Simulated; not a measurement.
## BeSO₄ at several levels of theory

One geometry, relaxed with PBE, and single points on it; plane waves with PAW potentials, scalar-relativistic unless the row names spin-orbit coupling. No spin polarisation. Meshes are on the primitive cell of 6 atoms. Gaps are the least over mesh and band path; pressure is positive in compression. Smearing is Gaussian, 0.02 eV.

```cif
data_structure
_symmetry_space_group_name_H-M 'P 1'
_symmetry_Int_Tables_number 1
_cell_length_a 4.7721
_cell_length_b 4.7721
_cell_length_c 4.7721
_cell_angle_alpha 122.315
_cell_angle_beta 122.315
_cell_angle_gamma 86.035
_cell_volume 73.96
loop_
_atom_site_label
_atom_site_type_symbol
_atom_site_fract_x
_atom_site_fract_y
_atom_site_fract_z
_atom_site_occupancy
Be1 Be 0.75000 0.25000 0.50000 1
S1 S 0.00000 0.00000 0.00000 1
O1 O 0.35416 0.99196 0.10614 1
O2 O 0.00804 0.11417 0.36220 1
O3 O 0.88583 0.24803 0.89386 1
O4 O 0.75197 0.64584 0.63780 1
```

```tsv
level	cutoff (eV)	k mesh	gap (eV)	pressure (GPa)	rough cost with bands (core-min)
PBE	420	8×8×8	6.90	0.0	2.4
```

What do r2SCAN, LDA give on the same cell?

```
 level cutoff (eV) k mesh gap (eV) pressure (GPa) rough cost with bands (core-min)
r2SCAN          500   8×8×8      7.58            -5.1                                 3
   LDA          420   8×8×8      6.67            -7.1                               2.4
```

Hardware for the timed runs behind this: one thread of Arm Neoverse V2. The hosts were shared, and the program was a development build.
